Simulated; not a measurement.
# AlCuS2: the cost of one run

Computed with an electronic-structure code (DFT r2SCAN, PAW, plane waves, scalar-relativistic, unless a step's input says otherwise).

## Step 1: The starting structure

It takes space group I-42d (No. 122, tetragonal). Conventional cell: a = 5.334 Å, b = 5.334 Å, c = 10.444 Å, α = 90.00°, β = 90.00°, γ = 90.00°. Around Cu (site symmetry -4) lie 4 S at 2.35 Å. Around Al (site symmetry -4) lie 4 S at 2.24 Å. S (site symmetry 2) is surrounded by 2 Al at 2.24 Å and 2 Cu at 2.35 Å.

Coordinates:

```cif
data_structure
_symmetry_space_group_name_H-M 'I-42d'
_symmetry_Int_Tables_number 122
_cell_length_a 5.3336
_cell_length_b 5.3336
_cell_length_c 10.4440
_cell_angle_alpha 90.000
_cell_angle_beta 90.000
_cell_angle_gamma 90.000
_cell_volume 297.10
loop_
_atom_site_label
_atom_site_type_symbol
_atom_site_symmetry_multiplicity
_atom_site_Wyckoff_symbol
_atom_site_fract_x
_atom_site_fract_y
_atom_site_fract_z
_atom_site_occupancy
Cu1 Cu 4 a 0.00000 0.00000 0.00000 1
Al1 Al 4 b 0.50000 0.50000 0.00000 1
S1 S 8 d 0.26800 0.25000 0.12500 1
```

In tables a label like S8 counts atoms in the order of input.yaml; a structure file may count by element.

First come: parallel moments, plain SCF; opposed moments +-, plain SCF; no spin polarisation; spin on, no moments given (the program may seed its own), plain SCF. What is tried next depends on their ends.

A plain SCF has the search for lower states switched off and ends at the first converged state. Ends within 0.2 meV/atom and 0.1 μB count as one state.

The total moment includes the space between the atomic spheres.

## Step 2: Parallel moments, plain SCF

input.yaml reads:

```yaml
crystal:
  lattice:
    - [-2.6668, 2.6668, 5.222]
    - [2.6668, -2.6668, 5.222]
    - [2.6668, 2.6668, -5.222]
  atoms:
    - { symbol: Cu, position: [0.0, 0.0, 0.0], spin: 1.0 }
    - { symbol: Cu, position: [0.75, 0.25, 0.5], spin: 1.0 }
    - { symbol: Al, position: [0.5, 0.5, 0.0] }
    - { symbol: Al, position: [0.25, 0.75, 0.5] }
    - { symbol: S, position: [0.375, 0.393, 0.518] }
    - { symbol: S, position: [0.607, 0.125, 0.982] }
    - { symbol: S, position: [0.875, 0.857, 0.482] }
    - { symbol: S, position: [0.143, 0.625, 0.018] }
magnetization:
  spin_polarized: true
hamiltonian:
  xc: r2scan
  pseudopotentials: { kind: paw }
basis:
  ecutwfc: 500
kpoints:
  mp_grid: { grid: [4, 4, 5] }
scf:
  occupations: { method: fermi_dirac, width: 0.05 }
  lower_state_search: "off"
output:
  forces: true
  stress: true
```

Q: Estimate wall time and peak memory on 2 threads of an x86-64 CPU, shared host.

About 39 s, with a peak of 1.1 GiB.
